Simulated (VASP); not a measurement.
# ZnF2 (P4_2/mnm) in VASP: further runs, part 2 of 2

VASP 6.6.1. Earlier steps stand in the parts before.

## Step 6: Single point, r2SCAN

The input, INCAR:

```
PREC = Accurate
ENCUT = 520
EDIFF = 1E-6
ISMEAR = 0
SIGMA = 0.02
LREAL = F
LASPH = T
NELM = 80
ALGO = Normal
ISIF = 2
LWAVE = F
LCHARG = F
METAGGA = R2SCAN
LMIXTAU = T
```

The input, KPOINTS:

```
Automatic mesh
0
Gamma
  6 6 8
```

The input, POSCAR:

```
ZnF2
1.0
    4.7182600000      0.0000000000      0.0000000000
    0.0000000000      4.7182600000      0.0000000000
    0.0000000000      0.0000000000      3.1387200000
Zn F
2 4
Direct
    0.0000000000      0.0000000000      0.0000000000
    0.5000000000      0.5000000000      0.5000000000
    0.3037300000      0.3037300000      0.0000000000
    0.1962700000      0.8037300000      0.5000000000
    0.6962700000      0.6962700000      0.0000000000
    0.8037300000      0.1962700000      0.5000000000
```

Potentials or basis: VASP PAW PBE potentials, release 64 (Zn, F).

Run with:

```console
> cat potpaw_PBE.64/Zn/POTCAR potpaw_PBE.64/F/POTCAR > POTCAR
> mpirun -np 1 vasp_std > vasp.out
```

OUTCAR:

```text
PREC = Accurate
   ENCUT = 520
   EDIFF = 1E-6
   ISMEAR = 0
   LREAL = F
   LASPH = T
   NELM = 80
   ISIF = 2
   METAGGA = R2SCAN

 ion  position               nearest neighbor table
   1  0.000  0.000  0.000-   3 2.03   5 2.03   4 2.04   6 2.04   4 2.04   6 2.04
   2  0.500  0.500  0.500-   4 2.03   6 2.03   5 2.04   3 2.04   3 2.04   5 2.04
   3  0.304  0.304  0.000-   1 2.03   2 2.04   2 2.04
   4  0.196  0.804  0.500-   2 2.03   1 2.04   1 2.04
   5  0.696  0.696  0.000-   1 2.03   2 2.04   2 2.04
   6  0.804  0.196  0.500-   2 2.03   1 2.04   1 2.04

  LATTYP: Found a simple tetragonal cell.
 ALAT       =     4.7182600000
 C/A-ratio  =     0.6652282833

  Lattice vectors:

 A1 = (   4.7182600000,   0.0000000000,   0.0000000000)
 A2 = (   0.0000000000,   4.7182600000,   0.0000000000)
 A3 = (   0.0000000000,   0.0000000000,   3.1387200000)

Analysis of symmetry for initial positions (statically):
=====================================================================
 Subroutine PRICEL returns:
 Original cell was already a primitive cell.

 Routine SETGRP: Setting up the symmetry group for a
 simple tetragonal supercell.

[... 183 lines left out ...]
 Fermi energy:        -1.6462729736

 k-point     1 :       0.0000    0.0000    0.0000
  band No.  band energies     occupation
      1     -24.7639      2.00000
      2     -24.0361      2.00000
      3     -24.0361      2.00000
      4     -24.0044      2.00000
      5      -7.9097      2.00000
      6      -7.1003      2.00000
[... 805 lines left out ...]
     30      10.4647      0.00000
     31      12.0351      0.00000

 [... further k-points ...]

------------------------ aborting loop because EDIFF is reached ----------------------------------------

  FORCE on cell =-STRESS in cart. coord.  units (eV):
  Direction    XX          YY          ZZ          XY          YZ          ZX
  --------------------------------------------------------------------------------------
  -------------------------------------------------------------------------------------
  Total       -0.2862404     -0.2862404     -0.2450000      0.0000000      0.0000000      0.0000000
  in kB       -6.5633437     -6.5633437     -5.6177232      0.0000000      0.0000000      0.0000000
  external PRESSURE =      -6.2481369 kB  Pullay stress =       0.0000000 kB

 VOLUME and BASIS-vectors are now :
 -----------------------------------------------------------------------------
  energy-cutoff  :      520.00
  volume of cell :       69.87
      direct lattice vectors                 reciprocal lattice vectors
     4.718260000  0.000000000  0.000000000     0.211942538  0.000000000  0.000000000
     0.000000000  4.718260000  0.000000000     0.000000000  0.211942538  0.000000000
     0.000000000  0.000000000  3.138720000     0.000000000  0.000000000  0.318601213

 POSITION                                       TOTAL-FORCE (eV/Angst)
 -----------------------------------------------------------------------------------
      0.00000      0.00000      0.00000         0.000000      0.000000      0.000000
      2.35913      2.35913      1.56936         0.000000      0.000000      0.000000
      1.43308      1.43308      0.00000        -0.019180     -0.019180      0.000000
      0.92605      3.79221      1.56936         0.019180     -0.019180      0.000000
      3.28518      3.28518      0.00000         0.019180      0.019180     -0.000000
      3.79221      0.92605      1.56936        -0.019180      0.019180     -0.000000
 -----------------------------------------------------------------------------------
    total drift:                               -0.000000      0.000000     -0.000000

  FREE ENERGIE OF THE ION-ELECTRON SYSTEM (eV)
  ---------------------------------------------------
  free  energy   TOTEN  =       -45.6663001450 eV

  energy  without entropy=      -45.6663001450  energy(sigma->0) =      -45.66630015
```

stdout:

```text
POSCAR found type information on POSCAR ZnF
 POSCAR found :  2 types and       6 ions
 scaLAPACK will be used
 -----------------------------------------------------------------------------
|                                                                             |
|                                                                             |
|     You enforced a specific xc type in the INCAR file but a different       |
|     I HOPE YOU KNOW WHAT YOU ARE DOING!                                     |
|                                                                             |
 -----------------------------------------------------------------------------

 LDA part: xc-table for (None), standard interpolation
 POSCAR, INCAR and KPOINTS ok, starting setup
 FFT: planning ... GRIDC
 FFT: planning ... GRID_SOFT
 FFT: planning ... GRID
 WAVECAR not read
 entering main loop
```

Wall time 5.5 min (1 thread of AMD EPYC 9R45 (Zen 5), shared host); peak memory 0.2 GiB.

Results:

* Free energy: -45.6663 eV
* Pressure: -0.6 GPa
* Largest force: 0.027 eV/Å
* Band gap on the k mesh: 4.21 eV, direct

Forces on the atoms (eV/Å):
```
Zn   0.000  0.000  0.000
Zn   0.000  0.000  0.000
F   -0.019 -0.019  0.000
F    0.019 -0.019  0.000
F    0.019  0.019  0.000
F   -0.019  0.019  0.000
```

Caveat: the PAW data sets were made with another functional, which shifts forces and pressure a little. r2SCAN opens gaps a little over a GGA but as a rule still falls short of measured ones.

## Step 7: Summary

| level | potentials or basis | k mesh | cutoff (eV) | smearing | further INCAR settings | gap on the mesh (eV) | pressure (GPa) |
| --- | --- | --- | --- | --- | --- | --- | --- |
| PBEsol | VASP PAW PBE potentials, release 64 (Zn, F) | 6 × 6 × 8 | 700 | gaussian 0.02 eV | ALGO = Fast; EDIFF = 1e-06 | 3.36 | 0.0 |
| PBEsol | VASP PAW PBE potentials, release 64 (Zn, F) | 8 × 8 × 12 | 520 | gaussian 0.02 eV | ALGO = Fast; EDIFF = 1e-06 | 3.35 | 0.1 |
| PBEsol | VASP PAW PBE potentials, release 64 (Zn, F) | 6 × 6 × 8 | 520 | gaussian 0.5 eV | ALGO = Fast; EDIFF = 1e-06 | 3.35 | 0.1 |
| PBEsol | VASP PAW PBE potentials, release 64 (Zn, F_h) | 6 × 6 × 8 | 900 | gaussian 0.02 eV | ALGO = Fast; EDIFF = 1e-06 | 3.35 | -0.5 |
| r2SCAN | VASP PAW PBE potentials, release 64 (Zn, F) | 6 × 6 × 8 | 520 | gaussian 0.02 eV | ALGO = Normal; EDIFF = 1e-06 | 4.21 | -0.6 |

Alike in all rows: task single point; no spin polarisation; cell as given.

Caveats: the PAW data sets were made with another functional, which shifts forces and pressure a little; the cutoff is under 1.25 times the usual one of these potentials, so pressure, stress and relaxed cells hold a basis-set (Pulay) error (some runs).

Total energies depend on the potentials used, so only differences within one code and one set of settings carry meaning.
